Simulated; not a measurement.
FeSi₂ (P4/mmm); volume scaled by 1.1.

```
Fe Si
1.0
     2.77064    0.00000    0.00000
     0.00000    2.77064    0.00000
     0.00000    0.00000    5.29353
Fe Si
1 2
Direct
  0.00000 0.00000 0.00000
  0.50000 0.50000 0.27000
  0.50000 0.50000 0.73000
```

The reference geometry is a structure as deposited in COD; nothing is relaxed.

Settings: PBE, 11×11×6 k mesh, Fermi–Dirac smearing of 0.03 eV. PAW means the program on its default frozen-core files. Site moments are integrated in spheres about the atoms. Start moments (μB): Fe1 3.

The self-consistent cycle went as follows.

```
iteration  Harris–Foulkes energy less the last (meV)  density residual (eV)  M (μB)  ∫|m| (μB)
        1                                   -560.449                9.8e+00  1.0678     1.5145
        2                                    124.328                1.9e+00  1.3929     1.9279
        3                                    383.050                1.1e+00  1.2347     1.6923
        4                                   -463.973                9.4e+00  1.2649     1.7632
        5                                    336.567                3.5e-01  1.1768     1.6002
        6                                    283.692                2.1e-02  0.9697     1.4337
        7                                    166.533                2.2e-02  0.5534     1.0422
        8                                    174.678                6.1e-02  0.5913     1.0549
        9                                    177.317                7.0e-02  0.6010     1.0762
       10                                    185.021                6.4e-02  0.6250     1.0888
       11                                    174.592                7.8e-02  0.5911     1.0609
       12                                    166.757                3.4e-02  0.5633     1.0203
       13                                    120.174                1.0e-01  0.5250     0.9708
       14                                     69.964                7.8e-02  0.4348     0.8082
       15                                     21.566                2.6e-02  0.2138     0.4649
       16                                     -7.886                1.5e-01  0.1568     0.2183
       17                                      1.246                1.4e-02  0.1653     0.2359
       18                                      0.494                8.5e-04  0.1757     0.2734
       19                                      0.079                5.1e-05  0.1676     0.2356
       20                                      0.031                7.4e-06  0.1676     0.2360
       21                                      0.001                6.7e-07  0.1680     0.2373
       22                                      0.000                3.9e-08  0.1683     0.2383
       23                                      0.000                1.8e-08  0.1684     0.2385
       24                                      0.000                1.3e-10  0.1684     0.2386
       25                                      0.000                1.0e-09  0.1684     0.2386
```

Site moments (μB): Fe1 0.19, Si2 -0.01, Si3 -0.01. Cell moment 0.17 μB.

The runs typed with the search for lower states off end where their start leads. None of this fixes the real material's magnetic order: only patterns that fit the cell were computed, at zero temperature, with a functional that can overstate moments.

Run time: the run behind this (3 atoms in its input) took 5.8 s on 2 threads of Intel Xeon Platinum 8488C (Sapphire Rapids), with a peak memory of 0.45 GiB. Launch command: `dft run input.yaml --threads 2 --pin off --max-ram 6144MiB --backend cpu --events-out ev --progress --plain --runs-dir out`. The host was shared with other jobs. The program was a development build.
